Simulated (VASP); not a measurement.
LiHF2: equation of state with PBE

Crystal: LiHF2.

```xyz
4
Lattice="1.4670 0.8470 4.3667 -1.4670 0.8470 4.3667 0.0000 -1.6939 4.3667" Properties=species:S:1:pos:R:3 pbc="T T T"
F     0.0000    0.0000    7.6858
F     0.0000    0.0000    5.4143
Li    0.0000    0.0000    0.0000
H     0.0000    0.0000    6.5500
```

The cell comes from a database or a generator and needn't be the stable form of this composition.

```json
{
 "Program": "VASP 6.6.1",
 "Task": "equation of state",
 "Functional": "PBE",
 "Potentials or basis": "VASP PAW PBE potentials, release 64 (F, Li_sv, H)",
 "Cutoff": "520 eV",
 "k mesh": "11 × 11 × 11",
 "Occupations": "fermi-dirac, width 0.05 eV",
 "Spin": "no spin polarisation",
 "Further INCAR settings": "ALGO = Normal; EDIFF = 1e-07; NBANDS = 17"
}
```

```
Equilibrium volume                        : 8.67 Å³/atom (rough: see the caveat)
Bulk modulus at fixed shape and positions : 69 GPa (rough)
```

Energy against volume, from the lowest point:
```
volume (Å³/atom)  energy (meV/atom)
           7.650              31.83
           7.813              21.68
           7.976              13.71
           8.138               7.75
           8.301               3.56
           8.464               1.03
           8.627               0.00
```

All runs of the series together: 15 min on 1 thread of Intel(R) Xeon(R) Platinum 8488C (Sapphire Rapids), on a shared host.

Caveat: the cutoff is under 1.25 times the usual one of these potentials, so pressure, stress and relaxed cells hold a basis-set (Pulay) error; the minimum lies near or beyond the end of the volumes run; the cell was scaled at fixed shape and fractional positions, which overstates the stiffness of a crystal with free parameters, most of all of layers and chains.
